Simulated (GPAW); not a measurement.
Something may be wrong with this GPAW 26.7.0 calculation of TiS.

File run.py:

```python
import numpy as np
from ase import Atoms
from ase.units import Bohr, Ha
from gpaw import GPAW, PW
from gpaw.hybrids.energy import non_self_consistent_energy
from gpaw.xc.rpa import RPACorrelation

atoms = Atoms(['Ti', 'S'],
              cell=[[3.2671707815, 0.0, 0.0],
                    [-1.6335853908, 2.8294528953, 0.0],
                    [0.0, 0.0, 3.21706211]],
              scaled_positions=[[0.6666666667, 0.3333333333, 0.0],
                                [0.0, 0.0, 0.5]],
              pbc=True)

for x in [1.0]:
    ecuts = np.array([128.0, 160.0, 200])
    a = atoms.copy()
    a.set_cell(atoms.cell * x**(1 / 3), scale_atoms=True)
    calc = GPAW(mode=PW(450),
                xc='PBE',
                kpts={'size': (4, 4, 3), 'gamma': True},
                occupations={'name': 'fermi-dirac', 'width': 0.05},
                setups={'S': 'v3', 'Ti': ':d,5.0'},
                nbands=-10,
                convergence={'density': 1e-06},
                maxiter=60,
                txt=f'gs-{x:.2f}.txt')
    a.calc = calc
    dft = a.get_potential_energy(force_consistent=True)
    calc.write(f'gs-{x:.2f}.gpw')
    exx = non_self_consistent_energy(calc, 'EXX').sum()
    calc.diagonalize_full_hamiltonian(nbands=int(a.get_volume() / Bohr**3 * (ecuts[-1] / Ha)**1.5 * 2**0.5 / 3 / np.pi**2) + 30)
    calc.write(f'full-{x:.2f}.gpw')
    ec = RPACorrelation(f'full-{x:.2f}.gpw', ecut=ecuts, nfrequencies=16, skip_gamma=True, frequency_scale=2.5, txt=f'rpa-{x:.2f}.txt').calculate()
    slope, ec_inf = np.polyfit(ecuts**-1.5, ec, 1)
    print(f'V = {a.get_volume():.4f} A^3: DFT {dft:.5f}, EXX {exx:.5f}, correlation', *ec.round(5), f'extrapolated {ec_inf:.5f}, total {exx + ec_inf:.5f} eV', flush=True)
```

Potentials or basis: GPAW PAW data sets (gpaw-data 1.2.1), newer versions, pw.

Launch:

```sh
$ OMP_NUM_THREADS=1 python run.py
```

Output:

```text
Using integrator: PointIntegrator
FrequencyDescriptor(from 0.000+0.000j to 0.000+800.000j eV, 16 points)
Nonperiodic BCs:  [False False False]
Using integrator: PointIntegrator
FrequencyDescriptor(from 0.000+0.000j to 0.000+800.000j eV, 16 points)
Nonperiodic BCs:  [False False False]
Integrating chi0 body.

Symmetries of q_c:
    Direct symmetries (Uq -> q): 6
    Indirect symmetries (TUq -> q): 6
In total 12 allowed symmetries.

  ( 1  1  0)  ( 1  0  0)  ( 0  1  0)  ( 0 -1  0)  (-1  0  0)  (-1 -1  0)
  ( 0 -1  0)  ( 0  1  0)  (-1 -1  0)  (-1  0  0)  ( 1  1  0)  ( 1  0  0)
  ( 0  0  1)  ( 0  0  1)  ( 0  0  1)  ( 0  0  1)  ( 0  0  1)  ( 0  0  1)

  (-1 -1  0)  (-1  0  0)  ( 0 -1  0)  ( 0  1  0)  ( 1  0  0)  ( 1  1  0)
  ( 0  1  0)  ( 0 -1  0)  ( 1  1  0)  ( 1  0  0)  (-1 -1  0)  (-1  0  0)
  ( 0  0  1)  ( 0  0  1)  ( 0  0  1)  ( 0  0  1)  ( 0  0  1)  ( 0  0  1)

12 groups of equivalent kpoints. 75.0% reduction.

Integral kind: hermitian response function
```

On the terminal:

```text
IBZ(<points: 8, symmetries: 12>)
Occupied bands: 10
[... 22 lines left out ...]
  File "new/backwards_compatibility.py", line 329, in psit_nG
TypeError: 'NoneType' object is not subscriptable
```

Task: How did it end, and where is the flaw?

Result: The program refused the input. The input holds a flaw that was put in on purpose: ground state written without wave functions.

The GPAW run behind this (2 atoms in its input) lasted 10 s of wall time on one thread of Intel Xeon 6975P-C (Granite Rapids). The host was shared with other jobs.
